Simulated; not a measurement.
What moves the pressure of InTe?

```xyz
2
Lattice="0.0000 3.1198 3.1198 3.1198 0.0000 3.1198 3.1198 3.1198 0.0000" Properties=species:S:1:pos:R:3 pbc="T T T"
In    0.0000    0.0000    0.0000
Te    3.1198    3.1198    3.1198
```

Atom numbers follow the list: In1, Te2.

Structure from Materials Project entry mp-2597 (possibly hypothetical), not relaxed further.

The calculation used DFT, r2SCAN, all-electron LAPW, scalar-relativistic.

Settings: a Γ-centred 9×9×9 k mesh, Fermi–Dirac smearing of 0.08 eV, basis error target 0.25 meV/atom, no spin polarisation.

Spin–orbit coupling is off unless a change turns it on.

In this reference run the pressure is 0.0 GPa (positive in compression). Each change below is made alone, on the same k mesh, with fractional coordinates held unless an atom is moved; x, y and z are the Cartesian axes.

Task: One change shifts the pressure by -0.9 GPa. Which?
A. functional pbe
B. functional pbesol
C. volume scaled by 1.02
D. functional lda
E. no relativity

Result: C. The others give: functional pbe, +1.2 GPa; functional lda, -2.9 GPa; functional pbesol, -1.5 GPa; no relativity, +0.6 GPa.

Time and hardware: 6 timed runs behind this (inputs of 2 atoms) took 12 to 33 s of wall time each (median 17 s), on one thread (processor not recorded). The program was a development build.
